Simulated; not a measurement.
# MnNi3 (Pm-3m): reference runs, part 3 of 3

The steps go on from the part before.

## Step 4: Single point, PBE, collinear spin, ferromagnetic start, 10.90 Å³/atom (volume scaled by 0.94)

input.yaml

```yaml
crystal:
  lattice:
    - [3.5196528886, 0.0, 0.0]
    - [0.0, 3.5196528886, 0.0]
    - [0.0, 0.0, 3.5196528886]
  atoms:
    - { symbol: Ni, position: [0.5, 0.5, 0.0], spin: 1.0 }
    - { symbol: Ni, position: [0.5, 0.0, 0.5], spin: 1.0 }
    - { symbol: Ni, position: [0.0, 0.5, 0.5], spin: 1.0 }
    - { symbol: Mn, position: [0.0, 0.0, 0.0], spin: 4.0 }
hamiltonian:
  xc: pbe
  pseudopotentials: { kind: paw }
magnetization:
  spin_polarized: true
kpoints:
  mp_grid: { grid: [7, 7, 7] }
scf:
  occupations: { method: fermi_dirac, width: 0.05 }
output:
  forces: true
  stress: true
  eigenvalues: true
  write_density: true
  write_potential: true
  elf: true
  volumetric_format: npy
```

Command:

```
dft run input.yaml --threads 2 --pin off --max-ram 5120MiB --backend cpu --events-out ev --progress --plain --runs-dir out
```

Wall time 6.8 s (2 threads of Arm Neoverse V1, shared host); peak memory 0.43 GiB.

Results (log left out):

```
Free energy            : -21418.4203 eV
Pressure               : 7.4 GPa
Band gap on the k mesh : none (metal or under the smearing width)
Net moment             : 4.66 μB per cell
Absolute moment        : 5.08 μB per cell
Site moments           : Ni +0.55; Mn +3.05 μB
```

## Step 5: Single point, PBE, collinear spin, ferromagnetic start, 11.13 Å³/atom (volume scaled by 0.96)

input.yaml: that of step 4 with these lines changed.

```diff
@@ -2,5 +2,5 @@
   lattice:
-    - [3.5196528886, 0.0, 0.0]
-    - [0.0, 3.5196528886, 0.0]
-    - [0.0, 0.0, 3.5196528886]
+    - [3.5444399932, 0.0, 0.0]
+    - [0.0, 3.5444399932, 0.0]
+    - [0.0, 0.0, 3.5444399932]
   atoms:
@@ -23,5 +23 @@
   eigenvalues: true
-  write_density: true
-  write_potential: true
-  elf: true
-  volumetric_format: npy
```

Command:

```
dft run input.yaml --threads 2 --pin off --max-ram 5120MiB --backend cpu --events-out ev --progress --plain --runs-dir out
```

Run time: 5.9 s. Hardware: 2 threads of Arm Neoverse V1, shared host; peak memory 0.43 GiB.

Results (log left out):

| Property | Result |
| --- | --- |
| Free energy | -21418.4505 eV |
| Pressure | 3.1 GPa |
| Band gap on the k mesh | none (metal or under the smearing width) |
| Net moment | 4.74 μB per cell |
| Absolute moment | 5.18 μB per cell |
| Site moments | Ni +0.56; Mn +3.11 μB |

## Step 6: Single point, PBE, collinear spin, ferromagnetic start, 11.36 Å³/atom (volume scaled by 0.98)

input.yaml: that of step 5 with these lines changed.

```diff
@@ -2,5 +2,5 @@
   lattice:
-    - [3.5444399932, 0.0, 0.0]
-    - [0.0, 3.5444399932, 0.0]
-    - [0.0, 0.0, 3.5444399932]
+    - [3.5688851794, 0.0, 0.0]
+    - [0.0, 3.5688851794, 0.0]
+    - [0.0, 0.0, 3.5688851794]
   atoms:
```

Potentials or basis: built-in PAW.

Command:

```
dft run input.yaml --threads 2 --pin off --max-ram 5120MiB --backend cpu --events-out ev --progress --plain --runs-dir out
```

Wall time 6 s (2 threads of Arm Neoverse V1, shared host); peak memory 0.43 GiB.

It converged, with:

```
Free energy            : -21418.4576 eV
Pressure               : -0.6 GPa
Band gap on the k mesh : none (metal or under the smearing width)
Net moment             : 4.82 μB per cell
Absolute moment        : 5.28 μB per cell
Site moments           : Ni +0.57; Mn +3.16 μB
```

## Step 7: Single point, PBE, collinear spin, ferromagnetic start, 11.60 Å³/atom

input.yaml: that of step 6 with these lines changed.

```diff
@@ -2,5 +2,5 @@
   lattice:
-    - [3.5688851794, 0.0, 0.0]
-    - [0.0, 3.5688851794, 0.0]
-    - [0.0, 0.0, 3.5688851794]
+    - [3.593, 0.0, 0.0]
+    - [0.0, 3.593, 0.0]
+    - [0.0, 0.0, 3.593]
   atoms:
```

Command:

```
dft run input.yaml --threads 2 --pin off --max-ram 5120MiB --backend cpu --events-out ev --progress --plain --runs-dir out
```

Wall time 6.7 s (2 threads of Arm Neoverse V1, shared host); peak memory 0.43 GiB.

Results (log left out):

```
Free energy            : -21418.4440 eV
Pressure               : -4.0 GPa
Band gap on the k mesh : none (metal or under the smearing width)
Net moment             : 4.88 μB per cell
Absolute moment        : 5.36 μB per cell
Site moments           : Ni +0.57; Mn +3.22 μB
```

## Step 8: Single point, PBE, collinear spin, ferromagnetic start, 11.83 Å³/atom (volume scaled by 1.02)

input.yaml: that of step 7 with these lines changed.

```diff
@@ -2,5 +2,5 @@
   lattice:
-    - [3.593, 0.0, 0.0]
-    - [0.0, 3.593, 0.0]
-    - [0.0, 0.0, 3.593]
+    - [3.6167953954, 0.0, 0.0]
+    - [0.0, 3.6167953954, 0.0]
+    - [0.0, 0.0, 3.6167953954]
   atoms:
```

Command:

```
dft run input.yaml --threads 2 --pin off --max-ram 5120MiB --backend cpu --events-out ev --progress --plain --runs-dir out
```

Run time: 6.6 s. Hardware: 2 threads of Arm Neoverse V1, shared host; peak memory 0.43 GiB.

The run converged. Its results:

```yaml
Free_energy: -21418.4121 eV
Pressure: -7.0 GPa
Band_gap_on_the_k_mesh: none (metal or under the smearing width)
Net_moment: 4.94 μB per cell
Absolute_moment: 5.44 μB per cell
Site_moments: Ni +0.58; Mn +3.27 μB
```

## Step 9: Single point, PBE, collinear spin, ferromagnetic start, 12.06 Å³/atom (volume scaled by 1.04)

input.yaml: that of step 8 with these lines changed.

```diff
@@ -2,5 +2,5 @@
   lattice:
-    - [3.6167953954, 0.0, 0.0]
-    - [0.0, 3.6167953954, 0.0]
-    - [0.0, 0.0, 3.6167953954]
+    - [3.6402817379, 0.0, 0.0]
+    - [0.0, 3.6402817379, 0.0]
+    - [0.0, 0.0, 3.6402817379]
   atoms:
```

Potentials or basis: built-in PAW.

Command:

```
dft run input.yaml --threads 2 --pin off --max-ram 5120MiB --backend cpu --events-out ev --progress --plain --runs-dir out
```

The program printed:

```text
Warning: RAYON_NUM_THREADS=2 ignored (pool sized by the plan → 2); use --threads N
Engine: dft, aarch64-unknown-linux-gnu
Pseudopotentials: kind: paw
[... 82 lines left out ...]
  k-point 1 ↑: bands = ["-86.9591", "-86.9402", "-86.9393", "-64.1208", "-47.3787", "-47.3787", "-47.3767", "-47.3183", "-47.3183", "-47.3177", "-47.2868", "-47.2837", "-47.2837", "-32.8580", "-32.8568", "-32.8568", "8.2916", "11.9865", "12.0493", "12.5771", "12.6859", "12.6941", "12.6941", "14.2113", "14.3723", "14.3723", "15.2629", "15.3790", "15.6008", "15.6008", "15.7354", "15.9542", "16.0324", "16.0754", "16.1573", "16.1573", "16.4523", "17.6746", "19.5376", "19.5376", "25.0638", "25.3503", "26.7823", "29.0204", "29.0204", "29.0939"]
  k-point 2 ↑: bands = ["-86.9566", "-86.9426", "-86.9392", "-64.1208", "-47.3716", "-47.3716", "-47.3632", "-47.3208", "-47.3208", "-47.3181", "-47.3009", "-47.2883", "-47.2883", "-32.8607", "-32.8570", "-32.8570", "9.0175", "11.9658", "12.3670", "12.8310", "12.9055", "12.9523", "12.9523", "13.9622", "14.5777", "14.5777", "14.7975", "14.7975", "15.0401", "15.4622", "15.5018", "15.7257", "15.7590", "15.7590", "15.9133", "15.9311", "15.9546", "16.4512", "21.0306", "21.0306", "25.2830", "25.5406", "26.9651", "26.9651", "27.6948", "28.5309"]
  k-point 19 ↓: bands = ["-86.1709", "-86.1698", "-86.1698", "-60.4407", "-46.6366", "-46.6269", "-46.6269", "-46.6267", "-46.5431", "-46.5431", "-46.5424", "-46.5109", "-46.5109", "-29.2557", "-29.2554", "-29.2554", "12.4588", "12.7121", "12.7121", "12.8274", "14.8943", "14.8943", "14.9299", "15.0150", "15.1559", "15.1559", "15.3818", "15.3818", "15.6387", "15.8654", "15.8654", "16.2155", "16.6758", "17.1453", "17.1453", "18.0032", "18.0032", "18.5094", "18.9236", "18.9236", "22.9473", "22.9473", "23.2217", "24.0337", "36.1387", "36.1387"]
```

Wall time 7.1 s (2 threads of Arm Neoverse V1, shared host); peak memory 0.43 GiB.

What came out:

* Free energy: -21418.3638 eV
* Pressure: -9.6 GPa
* Band gap on the k mesh: none (metal or under the smearing width)
* Net moment: 4.99 μB per cell
* Absolute moment: 5.50 μB per cell
* Site moments: Ni +0.58; Mn +3.32 μB

## Step 10: Single point, PBE, collinear spin, ferromagnetic start, 12.29 Å³/atom (volume scaled by 1.06)

input.yaml: that of step 9 with these lines changed.

```diff
@@ -2,5 +2,5 @@
   lattice:
-    - [3.6402817379, 0.0, 0.0]
-    - [0.0, 3.6402817379, 0.0]
-    - [0.0, 0.0, 3.6402817379]
+    - [3.663468871, 0.0, 0.0]
+    - [0.0, 3.663468871, 0.0]
+    - [0.0, 0.0, 3.663468871]
   atoms:
@@ -23 +23,5 @@
   eigenvalues: true
+  write_density: true
+  write_potential: true
+  elf: true
+  volumetric_format: npy
```

Command:

```
dft run input.yaml --threads 2 --pin off --max-ram 5120MiB --backend cpu --events-out ev --progress --plain --runs-dir out
```

It took 8.2 s on 2 threads of Arm Neoverse V1, shared host; peak memory 0.44 GiB.

Results (log left out):

- Free energy: -21418.3013 eV
- Pressure: -11.9 GPa
- Band gap on the k mesh: none (metal or under the smearing width)
- Net moment: 5.05 μB per cell
- Absolute moment: 5.57 μB per cell
- Site moments: Ni +0.58; Mn +3.36 μB

## Step 11: Equation of state, PBE, collinear spin, ferromagnetic start

Potentials or basis: built-in PAW.

This step only gathers the single runs of the series.

What came out:

```yaml
Equilibrium_volume: 11.32 Å³/atom
Bulk_modulus: 178 GPa
Pressure_derivative_of_the_bulk_modulus: 4.8
```

Energy against volume, from the lowest point:
```csv
volume (Å³/atom),energy (meV/atom)
10.900,9.34
11.132,1.76
11.364,0.00
11.596,3.40
11.828,11.39
12.060,23.44
12.292,39.09
```

## Step 12: The runs side by side

| task | cell | gap on the mesh (eV) | pressure (GPa) | moment (μB) |
| --- | --- | --- | --- | --- |
| single point | as given | none | -4.0 | 4.88 |
| single point | atoms moved at random, drawn with an rms of 0.05 Å | none | -3.7 | 4.89 |
| equation of state | as given | - | - | - |

Alike in all rows: level PBE; potentials or basis built-in PAW; spin collinear, ferromagnetic start; k mesh 7 × 7 × 7; cutoff (eV) 420; smearing fermi-dirac 0.05 eV.

Total energies depend on the potentials used, so only differences within one code and one set of settings carry meaning.
